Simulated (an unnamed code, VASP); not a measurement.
**One calculation of Mn, two programs**

```
Mn
1.0
     2.48126    0.00000    0.00000
    -1.24063    2.14883    0.00000
     0.00000    0.00000    4.01614
Mn
2
Direct
  0.33333 0.66667 0.25000
  0.66667 0.33333 0.75000
```

Alike in both runs: functional PBE; k mesh 18 × 18 × 10; occupations gaussian, width 0.1 eV; no spin polarisation.

The unnamed code relaxed the structure, and its values are those at the end. VASP's run is a single point on that final structure, the one shown.

|  | VASP | unnamed code |
| --- | --- | --- |
| version | VASP 6.6.1 | unnamed code |
| potentials or method | VASP PAW PBE potentials, release 64 (Mn_pv) | scalar-relativistic, plane waves, PAW |
| plane-wave cutoff (eV) | 520 | 420 |
| valence electrons in the cell | 26 | 30 |

VASP gave:

| Property | Result |
| --- | --- |
| gap on the k mesh at the Fermi level (eV) | none |
| pressure (GPa) | -0.1 |

Problem. Which values does the unnamed code return?

Solution. gap on the k mesh at the Fermi level (eV): none; pressure (GPa): 0.0.

A gap of «none» marks a metal or a gap that the smearing closes. With one functional, cell and mesh, what is left measures potentials, basis and numerics. The two sets of potentials don't hold the same shells in valence.

Caveats: the run has no spin polarisation. Spin polarisation is off, so any magnetic state and its effect on volume and gap are missing.

Time and hardware:

|  | unnamed code | VASP |
| --- | --- | --- |
| wall time | 18 s | not given |
| run on | 1 thread | 1 core |
| processor | Arm Neoverse V2 | AMD EPYC 9R45 (Zen 5) |
| launch command | `dft run input.yaml --threads 1 --pin off --max-ram 2560MiB --backend cpu --events-out ev --progress --plain --runs-dir out` | `mpirun -np 1 vasp_std > vasp.out` |

Each run was timed once on a host shared with other jobs, which can slow it. The unnamed code's time covers its whole relaxation, of 4 steps. The unnamed code was a development build. These times show the scale of the cost.
